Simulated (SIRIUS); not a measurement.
Input of a SIRIUS 7.12.0 run:

The input sirius.json:

```json
{
  "control": {
    "processing_unit": "cpu",
    "verbosity": 2,
    "num_bands_to_print": 25,
    "print_forces": true,
    "print_stress": true
  },
  "parameters": {
    "electronic_structure_method": "pseudopotential",
    "xc_functionals": ["XC_GGA_X_PBE_SOL", "XC_GGA_C_PBE_SOL"],
    "gk_cutoff": 9.8,
    "pw_cutoff": 19.6,
    "ngridk": [9, 9, 9],
    "shiftk": [0, 0, 0],
    "smearing": "fermi_dirac",
    "smearing_width": 0.0018374661,
    "num_bands": 25,
    "num_mag_dims": 1,
    "num_dft_iter": 100,
    "energy_tol": 1e-08,
    "density_tol": 1e-06
  },
  "iterative_solver": {
    "type": "davidson",
    "min_tolerance": 1e-10
  },
  "mixer": {
    "type": "anderson",
    "beta": 0.5,
    "max_history": 8
  },
  "settings": {
    "tol_ne": 1e-10,
    "pseudo_grid_cutoff": 6.5,
    "smooth_initial_mag": true
  },
  "unit_cell": {
    "lattice_vectors": [
      [1.0, 0.0, 0.0],
      [0.0, 1.0, 0.0],
      [0.0, 0.0, 1.0]
    ],
    "lattice_vectors_scale": 5.7523263234,
    "atom_coordinate_units": "lattice",
    "atom_types": ["Rh", "Mn"],
    "atom_files": {
      "Mn": "Mn.json",
      "Rh": "Rh.json"
    },
    "atoms": {
      "Rh": [
        [0.5, 0.5, 0.5, 0.0, 0.0, 0.6]
      ],
      "Mn": [
        [0.0, 0.0, 0.0, 0.0, 0.0, 4.0]
      ]
    }
  }
}
```

Potentials or basis: PseudoDojo 0.4.1 PBEsol standard (scalar relativistic).

Run with:

```sh
$ upf_to_json Mn.upf
$ upf_to_json Rh.upf
$ OMP_NUM_THREADS=1 sirius.scf --input=sirius.json --output=out.json --task=0
```

Estimate the absolute moment.

4.14 μB per cell.

What does it give for the pressure?

-9.7 GPa.

What does it give for the net moment?

4.09 μB per cell.

The PBEsol single point behind this (2 atoms in its input) took 73 s of wall time on one thread of AMD EPYC 9R45 (Zen 5). The host was shared with other jobs, which can slow a run.
